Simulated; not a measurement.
Set up this calculation, as the native input.

| Property | Result |
| --- | --- |
| Task | single point |
| Functional | PBE |
| Potentials or basis | built-in PAW |
| Cutoff | 300 eV |
| Density cutoff | 1200 eV |
| k mesh | 7 × 7 × 5 |
| Occupations | fermi-dirac, width 0.05 eV |
| Spin | no spin polarisation |

Crystal: Ta2O5.

```
Ta O
1.0
     3.67700    0.00000    0.00000
     0.00000    3.89700    0.00000
     0.00000    0.00000    6.21700
Ta O
2 5
Direct
  0.00000 0.00000 0.00000
  0.50000 0.00000 0.50000
  0.00000 0.50000 0.00000
  0.50000 0.00000 0.00000
  0.50000 0.50000 0.50000
  0.00000 0.00000 0.68100
  0.00000 0.00000 0.31900
```

The input as run:

input.yaml

```yaml
crystal:
  lattice:
    - [3.677, 0.0, 0.0]
    - [0.0, 3.897, 0.0]
    - [0.0, 0.0, 6.217]
  atoms:
    - { symbol: Ta, position: [0.0, 0.0, 0.0] }
    - { symbol: Ta, position: [0.5, 0.0, 0.5] }
    - { symbol: O, position: [0.0, 0.5, 0.0] }
    - { symbol: O, position: [0.5, 0.0, 0.0] }
    - { symbol: O, position: [0.5, 0.5, 0.5] }
    - { symbol: O, position: [0.0, 0.0, 0.681] }
    - { symbol: O, position: [0.0, 0.0, 0.319] }
hamiltonian:
  xc: pbe
  pseudopotentials: { kind: paw }
kpoints:
  mp_grid: { grid: [7, 7, 5] }
scf:
  occupations: { method: fermi_dirac, width: 0.05 }
basis:
  ecutwfc: "300 eV"
output:
  forces: true
  stress: true
  eigenvalues: true
  write_density: true
  write_potential: true
  elf: true
  volumetric_format: npy
```

Potentials or basis: built-in PAW.

Run with:

```console
$ dft run input.yaml --threads 4 --pin off --max-ram 11264MiB --backend cpu --events-out ev --progress --plain --runs-dir out
```

It gave:

* Pressure: 8.3 GPa
* Largest force: 0.748 eV/Å
* Band gap on the k mesh: 0.36 eV, indirect (least direct gap 0.55 eV)

Caveat: odd divisions of the mesh miss points on the zone boundary, where band edges often lie, so the gap on the mesh can be too wide; the pressure holds a Pulay correction of +24.2 GPa for the finite cutoff; spin-orbit coupling is left out, which moves the levels of the heavy elements; the cutoff lies under the one recommended for these potentials.

Run time: 2.4 s on 4 threads of Intel(R) Xeon(R) Platinum 8259CL CPU @ 2.50GHz (Skylake/Cascade Lake), with other jobs on the host, peak memory 0.43 GiB.
